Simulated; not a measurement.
Method: DFT PBE, scalar-relativistic, plane waves, PAW, and for the lanthanide a 4f-in-core norm-conserving potential. Settings: cutoff 690 eV, Γ-centred meshes spaced at most about 0.3 Å⁻¹ (2π included), Gaussian smearing. No spin polarisation.

All energies are static (0 K, no zero-point motion).

Two forms of Ho₂Te₃ were relaxed alike.

A.

```cif
data_structure
_symmetry_space_group_name_H-M 'P-62m'
_symmetry_Int_Tables_number 189
_cell_length_a 7.4002
_cell_length_b 7.4002
_cell_length_c 3.9216
_cell_angle_alpha 90.000
_cell_angle_beta 90.000
_cell_angle_gamma 120.000
_cell_volume 185.99
loop_
_atom_site_label
_atom_site_type_symbol
_atom_site_symmetry_multiplicity
_atom_site_Wyckoff_symbol
_atom_site_fract_x
_atom_site_fract_y
_atom_site_fract_z
_atom_site_occupancy
Ho1 Ho 2 d 0.66667 0.33333 0.50000 1
Te1 Te 3 f 0.63982 0.00000 0.00000 1
```

B.

```cif
data_structure
_symmetry_space_group_name_H-M 'R-3m:H'
_symmetry_Int_Tables_number 166
_cell_length_a 4.3627
_cell_length_b 4.3627
_cell_length_c 33.0190
_cell_angle_alpha 90.000
_cell_angle_beta 90.000
_cell_angle_gamma 120.000
_cell_volume 544.26
loop_
_atom_site_label
_atom_site_type_symbol
_atom_site_symmetry_multiplicity
_atom_site_Wyckoff_symbol
_atom_site_fract_x
_atom_site_fract_y
_atom_site_fract_z
_atom_site_occupancy
Ho1 Ho 6 c 0.66667 0.33333 0.72730 1
Te1 Te 3 a 0.00000 0.00000 0.00000 1
Te2 Te 6 c 0.33333 0.66667 0.89173 1
```

Question: Which would you expect to be lower, and how large is the difference?

Answer: B is lower, by 79 meV/atom. A has space group P-62m (No. 189), 37.2 Å³/atom and a gap of 0.75 eV on its mesh; B has the tetradymite type, space group R-3m (No. 166), 36.3 Å³/atom and a gap of 1.08 eV. Counting Te atoms around Ho (those within 1.25 times the shortest such distance or 1.15 times the sum of covalent radii, 1.27 where that leaves under three), A and B both have Ho 6. Origin: A, invented, then shaken at random and relaxed again; B, invented. The lowest form computed isn't among them: it has space group Fddd (No. 70), 34.8 Å³/atom, is reached from a Materials Project cell and lies 63 meV/atom below the best shown.

No dispersion correction is applied, so the spacing and binding between layers, chains or molecules are poorly described (R-3m), and this can change margins and order among such cells. These runs have no spin–orbit coupling, which can matter for Te. Kohn–Sham gaps at this level usually fall short of measured ones. The missing spin–orbit coupling can work the other way here. Cells relaxed within their symmetry can be saddle points. Some structure types and database cells were kept out of the candidates from the start, so a known form may be missing.

The lanthanide is trivalent by construction, without f bands, f moments or other valences.
